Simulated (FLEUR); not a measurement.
A run of FLEUR MaX-R8.1 (later development tree) is set up as follows.

Contents of inp.xml:

```xml
<?xml version="1.0" encoding="UTF-8" standalone="no"?>
<fleurInput fleurInputVersion="0.39">
   <comment>
      CuPt                                                                                                
   </comment>
   <calculationSetup>
      <cutoffs Kmax="4.9" Gmax="15.2" GmaxXC="15.2" numbands="0"/>
      <scfLoop itmax="80" minDistance="0.0001" maxIterBroyd="30" imix="Anderson" alpha="0.05" precondParam="0.0" spinf="2.0" sdNocoIR="T"/>
      <coreElectrons ctail="F" frcor="F" kcrel="0" coretail_lmax="0"/>
      <xcFunctional name="LibXC" relativisticCorrections="F">
         <LibXCName exchange="mgga_x_r2scan" correlation="mgga_c_r2scan"/>
         <AuxGGA exchange="117" correlation="130"/>
      </xcFunctional>
      <magnetism jspins="1"/>
      <soc l_soc="F" theta="0.0" phi="0.0" spav="F"/>
      <expertModes spex="0" secvar="F"/>
      <geometryOptimization l_f="F" forcealpha="1.0" forcemix="BFGS" epsdisp="0.00001" epsforce="0.00001"/>
      <ldaU l_linMix="F" mixParam="0.05" spinf="1.0"/>
   </calculationSetup>
   <cell>
      <bzIntegration valenceElectrons="37.0" mode="hist" fermiSmearingEnergy="0.00183747">
         <kPointListSelection listName="default-1"/>
         <!-- k-points included here -->
         <xi:include xmlns:xi="http://www.w3.org/2001/XInclude" href="kpts.xml"> </xi:include>
      </bzIntegration>
      <!-- symmetry operations included here -->
      <xi:include xmlns:xi="http://www.w3.org/2001/XInclude" href="sym.xml"> </xi:include>
      <bulkLattice scale="1.0">
         <bravaisMatrix>
            <row-1>    2.5743681748062581     1.4863121587324863     8.0208574792918323</row-1>
            <row-2>   -2.5743681748062581     1.4863121587324863     8.0208574792918323</row-2>
            <row-3>    0.0000000000000000    -2.9726243174649727     8.0208574792918323</row-3>
         </bravaisMatrix>
      </bulkLattice>
   </cell>
   <atomSpecies>
      <species name="Platinum (Pt)" element="Pt" atomicNumber="78">
         <mtSphere radius="2.36" gridPoints="787" logIncrement="0.017"/>
         <atomicCutoffs lmax="10" lnonsphr="10"/>
         <electronConfig flipSpins="F">
            <coreConfig>(1s1/2) (2s1/2) (2p1/2) (2p3/2) (3s1/2) (3p1/2) (3p3/2) (4s1/2) (3d3/2) (3d5/2) (4p1/2) (4p3/2) (4d3/2) (4d5/2) (4f5/2) (4f7/2)</coreConfig>
            <valenceConfig>(5s1/2) (5p1/2) (5p3/2) (6s1/2) (5d3/2) (5d5/2)</valenceConfig>
            <stateOccupation state="(6s1/2)" spinUp="0.500000" spinDown="0.500000"/>
            <stateOccupation state="(5d3/2)" spinUp="1.800000" spinDown="1.800000"/>
            <stateOccupation state="(5d5/2)" spinUp="2.700000" spinDown="2.700000"/>
         </electronConfig>
         <energyParameters s="6" p="6" d="5" f="5"/>
         <lo type="SCLO" l="0" n="5" eDeriv="0"/>
         <lo type="SCLO" l="1" n="5" eDeriv="0"/>
         <lo type="SCLO" l="1" n="5" eDeriv="1"/>
         <lo type="SCLO" l="2" n="5" eDeriv="2"/>
         <lo type="SCLO" l="3" n="5" eDeriv="2"/>
      </species>
      <species name="Copper (Cu)" element="Cu" atomicNumber="29">
         <mtSphere radius="2.0" gridPoints="669" logIncrement="0.018"/>
         <atomicCutoffs lmax="8" lnonsphr="8"/>
         <electronConfig flipSpins="F">
            <coreConfig>(1s1/2) (2s1/2) (2p1/2) (2p3/2)</coreConfig>
            <valenceConfig>(3s1/2) (3p1/2) (3p3/2) (4s1/2) (3d3/2) (3d5/2)</valenceConfig>
            <stateOccupation state="(4s1/2)" spinUp="0.500000" spinDown="0.500000"/>
         </electronConfig>
         <energyParameters s="4" p="4" d="3" f="4"/>
         <lo type="SCLO" l="0" n="3" eDeriv="0"/>
         <lo type="SCLO" l="1" n="3" eDeriv="0"/>
         <lo type="SCLO" l="1" n="3" eDeriv="1"/>
         <lo type="SCLO" l="2" n="3" eDeriv="2"/>
         <lo type="SCLO" l="3" n="4" eDeriv="2"/>
      </species>
   </atomSpecies>
   <atomGroups>
      <atomGroup species="Platinum (Pt)">
         <relPos label="                   1">1.000/2.000 1.000/2.000 1.000/2.000</relPos>
         <force calculate="T" relaxXYZ="TTT"/>
      </atomGroup>
      <atomGroup species="Copper (Cu)">
         <relPos label="                   2">.0000000000 .0000000000 .0000000000</relPos>
         <force calculate="T" relaxXYZ="TTT"/>
      </atomGroup>
   </atomGroups>
   <output dos="F" band="F" slice="F">
      <checks vchk="F" cdinf="F"/>
      <bandDOS minEnergy="-.5*Htr" maxEnergy="0.5*Htr" sigma="0.015" storeEVData="T"/>
      <vacuumDOS vacdos="F" integ="F" star="F" nstars="0" locx1="0.0" locy1="0.0" locx2="0.0" locy2="0.0" nstm="0" tworkf="0.0"/>
      <unfoldingBand unfoldBand="F" supercellX="1" supercellY="1" supercellZ="1"/>
      <plotting iplot="0" polar="F">
         <plot TwoD="T" vec1="  1.0  0.0  0.0" vec2="  0.0  1.0  0.0" vec3="  0.0  0.0  1.0" zero="  0.0  0.0  0.0" file="plot"/>
      </plotting>
      <chargeDensitySlicing numkpt="0" minEigenval="0.0" maxEigenval="0.0" nnne="0" pallst="F"/>
      <specialOutput eonly="F"/>
      <moessbauerParams electricFieldGradient="T" isomerShift="T" coreHyperfine="T" valenceHyperfine="T"/>
      <magneticCircularDichroism mcd="F" energyLo="-10.0" energyUp="0.0"/>
   </output>
  <!-- We include the file relax.xml here to enable relaxations (see documentation) -->
  <xi:include xmlns:xi="http://www.w3.org/2001/XInclude" href="relax.xml"> <xi:fallback/> </xi:include>
</fleurInput>
```

File crystal.txt:

```
CuPt
&input cartesian=F /
1.3622969706  0.7865225227  4.2444549900
-1.3622969706  0.7865225227  4.2444549900
0.0000000000  -1.5730450454  4.2444549900
1.8897261246
1.0 1.0 1.0

2
78 0.5000000000  0.5000000000  0.5000000000
29 0.0000000000  0.0000000000  0.0000000000

&kpt div1=11 div2=11 div3=11 gamma=T /
```

File inp.xml (bands):

```
<?xml version="1.0" encoding="UTF-8" standalone="no"?>
<fleurInput fleurInputVersion="0.39">
   <comment>
      CuPt                                                                                                
   </comment>
   <calculationSetup>
      <cutoffs Kmax="4.9" Gmax="15.2" GmaxXC="15.2" numbands="0"/>
      <scfLoop itmax="80" minDistance="0.0001" maxIterBroyd="30" imix="Anderson" alpha="0.05" precondParam="0.0" spinf="2.0" sdNocoIR="T"/>
      <coreElectrons ctail="F" frcor="F" kcrel="0" coretail_lmax="0"/>
      <xcFunctional name="LibXC" relativisticCorrections="F">
         <LibXCName exchange="mgga_x_r2scan" correlation="mgga_c_r2scan"/>
         <AuxGGA exchange="117" correlation="130"/>
      </xcFunctional>
      <magnetism jspins="1"/>
      <soc l_soc="F" theta="0.0" phi="0.0" spav="F"/>
      <expertModes spex="0" secvar="F"/>
      <geometryOptimization l_f="F" forcealpha="1.0" forcemix="BFGS" epsdisp="0.00001" epsforce="0.00001"/>
      <ldaU l_linMix="F" mixParam="0.05" spinf="1.0"/>
   </calculationSetup>
   <cell>
      <bzIntegration valenceElectrons="37.0" mode="hist" fermiSmearingEnergy="0.00183747">
         <kPointListSelection listName="path-1"/>
         <!-- k-points included here -->
         <xi:include xmlns:xi="http://www.w3.org/2001/XInclude" href="kpts.xml"> </xi:include>
      </bzIntegration>
      <!-- symmetry operations included here -->
      <xi:include xmlns:xi="http://www.w3.org/2001/XInclude" href="sym.xml"> </xi:include>
      <bulkLattice scale="1.0">
         <bravaisMatrix>
            <row-1>    2.5743681748062581     1.4863121587324863     8.0208574792918323</row-1>
            <row-2>   -2.5743681748062581     1.4863121587324863     8.0208574792918323</row-2>
            <row-3>    0.0000000000000000    -2.9726243174649727     8.0208574792918323</row-3>
         </bravaisMatrix>
      </bulkLattice>
   </cell>
   <atomSpecies>
      <species name="Platinum (Pt)" element="Pt" atomicNumber="78">
         <mtSphere radius="2.36" gridPoints="787" logIncrement="0.017"/>
         <atomicCutoffs lmax="10" lnonsphr="10"/>
         <electronConfig flipSpins="F">
            <coreConfig>(1s1/2) (2s1/2) (2p1/2) (2p3/2) (3s1/2) (3p1/2) (3p3/2) (4s1/2) (3d3/2) (3d5/2) (4p1/2) (4p3/2) (4d3/2) (4d5/2) (4f5/2) (4f7/2)</coreConfig>
            <valenceConfig>(5s1/2) (5p1/2) (5p3/2) (6s1/2) (5d3/2) (5d5/2)</valenceConfig>
            <stateOccupation state="(6s1/2)" spinUp="0.500000" spinDown="0.500000"/>
            <stateOccupation state="(5d3/2)" spinUp="1.800000" spinDown="1.800000"/>
            <stateOccupation state="(5d5/2)" spinUp="2.700000" spinDown="2.700000"/>
         </electronConfig>
         <energyParameters s="6" p="6" d="5" f="5"/>
         <lo type="SCLO" l="0" n="5" eDeriv="0"/>
         <lo type="SCLO" l="1" n="5" eDeriv="0"/>
         <lo type="SCLO" l="1" n="5" eDeriv="1"/>
         <lo type="SCLO" l="2" n="5" eDeriv="2"/>
         <lo type="SCLO" l="3" n="5" eDeriv="2"/>
      </species>
      <species name="Copper (Cu)" element="Cu" atomicNumber="29">
         <mtSphere radius="2.0" gridPoints="669" logIncrement="0.018"/>
         <atomicCutoffs lmax="8" lnonsphr="8"/>
         <electronConfig flipSpins="F">
            <coreConfig>(1s1/2) (2s1/2) (2p1/2) (2p3/2)</coreConfig>
            <valenceConfig>(3s1/2) (3p1/2) (3p3/2) (4s1/2) (3d3/2) (3d5/2)</valenceConfig>
            <stateOccupation state="(4s1/2)" spinUp="0.500000" spinDown="0.500000"/>
         </electronConfig>
         <energyParameters s="4" p="4" d="3" f="4"/>
         <lo type="SCLO" l="0" n="3" eDeriv="0"/>
         <lo type="SCLO" l="1" n="3" eDeriv="0"/>
         <lo type="SCLO" l="1" n="3" eDeriv="1"/>
         <lo type="SCLO" l="2" n="3" eDeriv="2"/>
         <lo type="SCLO" l="3" n="4" eDeriv="2"/>
      </species>
   </atomSpecies>
   <atomGroups>
      <atomGroup species="Platinum (Pt)">
         <relPos label="                   1">1.000/2.000 1.000/2.000 1.000/2.000</relPos>
         <force calculate="T" relaxXYZ="TTT"/>
      </atomGroup>
      <atomGroup species="Copper (Cu)">
         <relPos label="                   2">.0000000000 .0000000000 .0000000000</relPos>
         <force calculate="T" relaxXYZ="TTT"/>
      </atomGroup>
   </atomGroups>
   <output dos="F" band="T" slice="F">
      <checks vchk="F" cdinf="F"/>
      <bandDOS minEnergy="-.5*Htr" maxEnergy="0.5*Htr" sigma="0.015" storeEVData="T"/>
      <vacuumDOS vacdos="F" integ="F" star="F" nstars="0" locx1="0.0" locy1="0.0" locx2="0.0" locy2="0.0" nstm="0" tworkf="0.0"/>
      <unfoldingBand unfoldBand="F" supercellX="1" supercellY="1" supercellZ="1"/>
      <plotting iplot="0" polar="F">
         <plot TwoD="T" vec1="  1.0  0.0  0.0" vec2="  0.0  1.0  0.0" vec3="  0.0  0.0  1.0" zero="  0.0  0.0  0.0" file="plot"/>
      </plotting>
      <chargeDensitySlicing numkpt="0" minEigenval="0.0" maxEigenval="0.0" nnne="0" pallst="F"/>
      <specialOutput eonly="F"/>
      <moessbauerParams electricFieldGradient="T" isomerShift="T" coreHyperfine="T" valenceHyperfine="T"/>
      <magneticCircularDichroism mcd="F" energyLo="-10.0" energyUp="0.0"/>
   </output>
  <!-- We include the file relax.xml here to enable relaxations (see documentation) -->
  <xi:include xmlns:xi="http://www.w3.org/2001/XInclude" href="relax.xml"> <xi:fallback/> </xi:include>
</fleurInput>
```

Potentials or basis: all-electron, FLAPW.

Launch:

```console
$ inpgen -f crystal.txt -profile fastHighL
$ # inp.xml edited to the form shown
$ fleur_MPI
$ fleur_MPI   # second run, on inp.xml (bands)
```

Task: Estimate the band gap along the path.

Result: None (metal or under the smearing width).

Core levels (eV from the Fermi level):
```csv
atom,levels
1 Pt,"1s1/2 -78314.3, 2s1/2 -13743.9, 2p1/2 -13169.6, 2p3/2 -11440.5, 3s1/2 -3225.3, 3p1/2 -2968.1, 3p3/2 -2588.0, 4s1/2 -690.2, 3d3/2 -2161.2, 3d5/2 -2079.2, 4p1/2 -581.2, 4p3/2 -490.7, 4d3/2 -312.5, 4d5/2 -295.7, 4f5/2 -68.1, 4f7/2 -64.6"
2 Cu,"1s1/2 -8846.5, 2s1/2 -1059.1, 2p1/2 -927.1, 2p3/2 -906.6"
```

Caveat: the meta-GGA is that of a development version, with a GGA for the radial functions and cores and without core tails; spin-orbit coupling is left out, which moves the levels of the heavy elements.

The r2SCAN band structure behind this (2 atoms in its input) took 4.7 min of wall time on one thread of Arm Neoverse V2. Launch command: `inpgen -f crystal.txt -profile fastHighL; fleur_MPI; fleur_MPI (bands)`. The host was shared, so the time is rough.
